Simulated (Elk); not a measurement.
Where the states of ZrIr lie

```
Zr Ir
1.0
     3.31733    0.00000    0.00000
     0.00000    3.31733    0.00000
     0.00000    0.00000    3.31733
Zr Ir
1 1
Direct
  0.50000 0.50000 0.50000
  0.00000 0.00000 0.00000
```

Structure from Materials Project entry mp-11484 (possibly hypothetical), not relaxed further.

Spin polarisation is left out, and whether a magnetic state lies lower isn't shown here.

Spin–orbit coupling is left out, though it moves levels of the heavy atoms by tenths of an eV or more.

The calculation used DFT, PBE, all-electron APW+lo, Dirac cores, scalar-relativistic bands (Elk 11.2.3 with local patches).

Sampling and basis: a Γ-centred 10×10×10 k mesh, Fermi–Dirac smearing of 0.0272 eV, R·Kmax = 8 on the mean sphere radius, lmax = 10, no spin polarisation; no run of a second program bears this one out, and levels, gaps and moments can depend on Elk's basis and start.

States per eV and cell, averaged over 0.6 eV, from -8.4 to 6.4 eV, with energies (bin centres) from the Fermi level; empty bins are left out. The partial columns, the largest 3 alone, are parts inside the muffin-tin spheres by angular momentum, or the part between the spheres (interstitial), summed over atoms of an element.

```csv
E (eV),total,Ir d,Zr d,interstitial
-8.2,0.02,0.00,0.00,0.01
-7.6,0.10,0.00,0.00,0.05
-7.1,0.19,0.00,0.00,0.10
-6.5,0.30,0.01,0.00,0.15
-5.9,0.81,0.12,0.06,0.35
-5.3,1.52,0.37,0.16,0.59
-4.8,2.25,1.04,0.25,0.73
-4.2,2.76,1.46,0.27,0.81
-3.6,3.89,2.45,0.42,0.86
-3.0,3.53,2.32,0.32,0.70
-2.4,3.20,2.00,0.26,0.68
-1.9,1.52,0.74,0.15,0.42
-1.3,0.51,0.19,0.06,0.17
-0.7,0.77,0.40,0.14,0.15
-0.1,2.00,0.92,0.43,0.42
0.5,2.53,0.79,0.89,0.61
1.0,2.96,0.71,1.24,0.74
1.6,2.15,0.42,1.05,0.52
2.2,1.16,0.18,0.64,0.26
2.8,0.96,0.15,0.56,0.19
3.3,2.03,0.31,1.29,0.34
3.9,1.84,0.30,1.16,0.28
4.5,0.75,0.10,0.41,0.15
5.1,1.19,0.09,0.59,0.28
5.7,0.84,0.08,0.37,0.21
6.2,0.68,0.07,0.28,0.18
```

**Question.** Which of the resolved shells contributes most within 0.3 eV of the Fermi level?

**Answer.** Ir d, with 40 % of all states there; Zr d follows with 26 %.

**Question.** Where is the centre of the filled Ir d states between -15 eV and the top of the filled states?

**Answer.** -3.11 eV from the Fermi level.

Time and hardware: the Elk run behind this (2 atoms in its input) took 44 s of wall time on one thread (processor not recorded).
